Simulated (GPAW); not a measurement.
# CuNi (R-3m) in GPAW: single point with PBE

Aim: the single point of CuNi with PBE.

All numbers are computed with GPAW 26.7.0; they aren't measurements. Logs are shortened: lines on timing, memory, paths and dates and some standing lists are left out, and cuts for length are marked. The log counts tension as positive stress, the text compression.

### 1 The undisturbed crystal

Symmetry: R-3m, No. 166, trigonal system. The conventional cell has a = 2.478 Å, b = 2.478 Å, c = 12.215 Å, α = 90.00°, β = 90.00°, γ = 120.00°. Cu (site symmetry -3m) has 6 Cu at 2.48 Å and 6 Ni at 2.49 Å as nearest neighbours. Around Ni (site symmetry -3m) lie 6 Ni at 2.48 Å and 6 Cu at 2.49 Å.

The cell comes from a database or a generator and needn't be the stable form of this composition.

### 2 Single point, PBE, collinear spin, ferromagnetic start (atoms moved at random, drawn with an rms of 0.05 Å)

The input, run.py:

```python
from ase.dft.bandgap import bandgap
from ase.io import read, write
from ase.units import GPa
from gpaw import GPAW, PW

atoms = read('CuNi.xyz')
atoms.set_initial_magnetic_moments([0.6, 1.0])

calc = GPAW(mode=PW(600),
            xc='PBE',
            kpts={'size': (12, 12, 12), 'gamma': True},
            occupations={'name': 'fermi-dirac', 'width': 0.05},
            nbands=26,
            convergence={'density': 1e-05, 'energy': 1e-05},
            maxiter=150,
            txt='gpaw.txt')
atoms.calc = calc
energy = atoms.get_potential_energy()
forces = atoms.get_forces()
stress = atoms.get_stress()
calc.write('gs.gpw')
write('result.traj', atoms)
print(f'Energy: {energy:.6f} eV')
print('Forces (eV/A):')
print(forces.round(4))
print('Stress (GPa):', (stress / GPa).round(3))
print('Moments:', calc.get_magnetic_moments().round(3))
print('Fermi level:', round(calc.get_fermi_level(), 4), 'eV')
print(f'Gap: {bandgap(calc)[0]:.4f} eV, direct: {bandgap(calc, direct=True)[0]:.4f} eV')
```

The input, CuNi.xyz:

```xyz
2
Lattice="1.2389857026 0.7153287289 4.0715166638 -1.2389857026 0.7153287289 4.0715166638 0.0000000000 -1.4306574578 4.0715166638" Properties=species:S:1:pos:R:3 pbc="T T T"
Cu     0.0408505976      0.0292991494      0.0521316994
Ni    -0.0478942313      0.0039729358      6.0977150746
```

Potentials or basis: GPAW PAW data sets (gpaw-data 1.2.1), pw.

On the command line:

```console
$ OMP_NUM_THREADS=1 python run.py
```

gpaw.txt:

```text
__  _  _
 | _ |_)|_||  |
 |__||  | ||/\| - 26.7.0

Input parameters:
  mode=PW(ecut=600.0),
  convergence={'density': 1e-05, 'energy': 1e-05},
  kpts=MonkhorstPack(size=(12, 12, 12), gamma=True),
  maxiter=150,
  nbands=26,
  occupations=Occupations(name='fermi-dirac', width=0.05),
  xc=XC(name='PBE')

Diagonalizing LCAO Hamiltonian
Converting LCAO to pw mode

       Ni

       Cu

Atoms  # Å, Bohr magnetons
|   | symbol |         x |        y |        z |    initial magnetic moments |
|---|--------|-----------|----------|----------|-----------------------------|
| 0 |     Cu |  0.040851 | 0.029299 | 0.052132 | ( 0.0000,  0.0000,  0.6000) |
| 1 |     Ni | -0.047894 | 0.003973 | 6.097715 | ( 0.0000,  0.0000,  1.0000) |

Unit cell  # Å
| periodic |         x |         y |        z |  lengths |    angles |
|----------|-----------|-----------|----------|----------|-----------|
|      yes |  1.238986 |  0.715329 | 4.071517 | 4.315557 | 33.368540 |
|      yes | -1.238986 |  0.715329 | 4.071517 | 4.315557 | 33.368540 |
|      yes |  0.000000 | -1.430657 | 4.071517 | 4.315557 | 33.368540 |

Number of symmetries: 1
Symmetry operations  # r_c * U_cc + t_c -> r_c
|   | kind |            matrix            |
|---|------|------------------------------|
| 0 |  E   |  1, 0, 0,  0, 1, 0,  0, 0, 1 |

BZ-sampling:
  Number of BZ points: 1728
  Number of IBZ points: 868

  Monkhorst-Pack size: [12, 12, 12]
  Monkhorst-Pack shift: [0.041666666666666664, 0.041666666666666664, 0.041666666666666664]

K-points  # in reciprocal-cell coordinates
|     |                                coordinates |     weight |
|-----|--------------------------------------------|------------|
|   0 | ( -0.00000000,  -0.00000000,  -0.00000000) | 0.00057870 |
|   1 | ( -0.00000000,  -0.00000000,   0.08333333) | 0.00115741 |
|   2 | ( -0.00000000,  -0.00000000,   0.16666667) | 0.00115741 |
|   3 | ( -0.00000000,  -0.00000000,   0.25000000) | 0.00115741 |
|   4 | ( -0.00000000,  -0.00000000,   0.33333333) | 0.00115741 |
|   5 | ( -0.00000000,  -0.00000000,   0.41666667) | 0.00115741 |
|   6 | ( -0.00000000,  -0.00000000,   0.50000000) | 0.00057870 |
|   7 | ( -0.00000000,   0.08333333,  -0.41666667) | 0.00115741 |
|   8 | ( -0.00000000,   0.08333333,  -0.33333333) | 0.00115741 |
|   9 | ( -0.00000000,   0.08333333,  -0.25000000) | 0.00115741 |
| ... |                                            |            |
| 867 | (  0.50000000,   0.50000000,   0.50000000) | 0.00057870 |

Plane wave coefficients: 737
Cutoff: 600.0 eV

Spin-components: 2 (collinear spins)
Bands:           26
Projectors:      12
Spin-degeneracy: 1
Datatype:        complex128

Parallelization:
  kpt:    1
  domain: 1
  band:   1

Density:
  Valence electrons: 27.0
  Components: 2
  Grid points: [25 25 25]
  Charge: 0.0  # |e|

Potential:
  Grid points: [25 25 25]

species:
  Cu:
    name:    Copper
    Z:       29.0
    valence: 11
    core:    18
    charge:  0.0  # [|e|]
    compensation charges:
      type: gauss
      rc: 0.33  # [Å]
      lmax: 2
    cutoffs:
      filter: 2.06  # [Å]
      core: 2.43  # [Å]
    projectors
    | kind |    occ | energy [eV] | rcut [Å] |
    |------|--------|-------------|----------|
    |   4s |  1.000 |      -4.609 |    1.164 |
    |   4p |  0.000 |      -0.698 |    1.164 |
    |   3d | 10.000 |      -5.039 |    1.058 |
    |    s |        |      22.603 |    1.164 |
    |    p |        |      26.513 |    1.164 |
    |    d |        |      22.172 |    1.058 |

    Using partial waves for Cu as LCAO basis

  Ni:
    name:    Nickel
    Z:       28.0
    valence: 16
    core:    12
    charge:  0.0  # [|e|]
    compensation charges:
      type: gauss
      rc: 0.36  # [Å]
      lmax: 2
    cutoffs:
      filter: 2.14  # [Å]
      core: 1.98  # [Å]
    projectors
    | kind |    occ | energy [eV] | rcut [Å] |
    |------|--------|-------------|----------|
    |   4s |  2.000 |      -5.642 |    1.164 |
    |   3p |  6.000 |     -71.394 |    1.207 |
    |   4p |  0.000 |      -1.226 |    1.207 |
    |   3d |  8.000 |      -8.875 |    1.138 |
    |    s |        |      21.570 |    1.164 |
    |    d |        |      18.337 |    1.138 |

    Using partial waves for Ni as LCAO basis

Reference energy: -86389.450288  # eV

eigensolver:
  PPCG
  Converge bands: occupied
  niter=2

density mixing:
  MSR1-Mixer
  Pratt-step length: 0.05
  Maximum mixing coefficient: 0.75
  Old densities: 10
  SVD Regularization: 0.005
  Good broyden scale: 1.0
  Trust region scale: 1.0
  Backstep threshold: 4.0
  History deletion threshold: 6.0
  Fourier metric: weight=20.0, sigma=0.015

occupation numbers:
  Fermi-Dirac:
    width: 0.0500  # eV

poisson solver:
  ecut: 4800.0  # eV

xc functional:
  name: PBE with 2 nearest neighbor stencil

convergence criteria:
- Maximum integral of absolute [dens]ity change: 1e-05 electrons / valence electron
- Maximum [total energy] change in last 3 cyles: 1e-05 eV / valence electron
- Maximum integral of absolute [eigenst]ate change: 4e-08 eV^2 / valence electron
maximum number of iterations: 150

SCF iterations
|iter     | |      energy | eigst |  dens |  magmom |
|---------|-|-------------|-------|-------|---------|
|iter:   1| |  -16.162039 | -0.03 |       |  +1.5942|
|iter:   2| |  -11.277251 | -1.96 | -0.68 |  +1.5244|
|iter:   3| |  -10.799033 | -2.63 | -0.99 |  +1.4126|
|iter:   4| |  -10.755590 | -3.47 | -1.27 |  +1.3151|
|iter:   5| |  -10.783517 | -3.48 | -1.34 |  +1.0987|
|iter:   6| |  -10.817352 | -3.25 | -1.45 |  +0.7680|
|iter:   7| |  -10.844006 | -3.30 | -1.75 |  +0.3925|
|iter:   8| |  -10.856466 | -4.21 | -2.18 |  +0.1446|
|iter:   9| |  -10.852729 | -4.14 | -1.97 |  -0.1734|
|iter:  10| |  -10.856425 | -3.84 | -1.90 |  +0.1368|
|iter:  11| |  -10.857844 | -5.04 | -2.62 |  +0.0637|
|iter:  12| |  -10.858208 | -5.29 | -2.89 |  +0.0305|
|iter:  13| |  -10.858284 | -5.83 | -3.16 |  +0.0106|
|iter:  14| |  -10.858295c| -6.65 | -3.58 |  +0.0015|
|iter:  15| |  -10.858297c| -7.73c| -4.16 |  +0.0010|
|iter:  16| |  -10.858297c| -8.30c| -4.59 |  +0.0001|
|iter:  17| |  -10.858297c| -8.03c| -4.94 |  +0.0000|
|iter:  18| |  -10.858297c| -9.10c| -5.56c|  -0.0000|

Converged in 18 steps
Energy contributions relative to reference atoms: (reference = -86389.450288)

Energy contributions:
  Kinetic:          -1.712231
  Coulomb:           1.876721
  Zero:              0.147270
  External:          0.000000
  Xc:              -11.164319
  Entropy:          -0.011477
  Spinorbit:         0.000000
  ----------------------------
  Free energy:     -10.864035
  Extrapolated:    -10.858297

dipole moment: (-5.335041, -2.957415, 9.173069)  # |e|*Ang

Total magnetic moment: (0.000000, 0.000000, -0.000000)

Local magnetic moments
|        x |        y |         z |
|----------|----------|-----------|
| 0.000000 | 0.000000 |  0.000003 |  # Cu   0
| 0.000000 | 0.000000 | -0.000002 |  # Ni   1

Fermi level: 8.694
Eigenvalues  # (at kpt = [-0.000, -0.000, -0.000])
| band index |      eig [eV] | occ [0-1] |      eig [eV] | occ [0-1] |
|------------|---------------|-----------|---------------|-----------|
|          0 |       -54.617 |     1.000 |       -54.617 |     1.000 |
|        ... |               |           |               |           |
|          7 |         6.311 |     1.000 |         6.311 |     1.000 |
|          8 |         6.324 |     1.000 |         6.324 |     1.000 |
|          9 |         6.334 |     1.000 |         6.334 |     1.000 |
|         10 |         7.317 |     1.000 |         7.317 |     1.000 |
|         11 |         7.326 |     1.000 |         7.326 |     1.000 |
|         12 |         7.975 |     1.000 |         7.975 |     1.000 |
[... 8 lines left out ...]
|         21 |        35.731 |     0.000 |        35.731 |     0.000 |
|         22 |        36.087 |     0.000 |        36.087 |     0.000 |
|        ... |               |           |               |           |
|         25 |        38.317 |     0.000 |        38.317 |     0.000 |

No gap
No difference between direct/indirect transitions

Forces  # eV/Ang
|        x |        y |        z |
|----------|----------|----------|
| -0.20031 | -0.05311 | -0.69409 |  # Cu   0
|  0.20031 |  0.05311 |  0.69408 |  # Ni   1

Stress tensor  # eV/Ang^3
|         x |         y |         z |
|-----------|-----------|-----------|
| -0.064238 |  0.002560 | -0.002074 |
|  0.002560 | -0.066077 |  0.001005 |
| -0.002074 |  0.001005 | -0.077182 |

# Writing to gs.gpw (mode='')
```

Wall time 21 min (1 thread of Intel Xeon Platinum 8375C at 2.90GHz (Ice Lake), shared host); peak memory 0.86 GiB.

Results:

* Free energy: -10.8640 eV
* Pressure: 11.1 GPa
* Largest force: 0.724 eV/Å
* Band gap on the k mesh: none (metal or under the smearing width)
* Net moment: 0.00 μB per cell

Forces on the atoms (eV/Å):
```
Cu  -0.200 -0.053 -0.694
Ni   0.200  0.053  0.694
```

Caveat: with these Cu and Au data sets, volumes or pressures lay over 1.5 % or 2 GPa off other programs in two to four cells of ten; the stock nickel data set gives pressures a few GPa off other programs; the program warned that so skewed a cell can give wrong results.
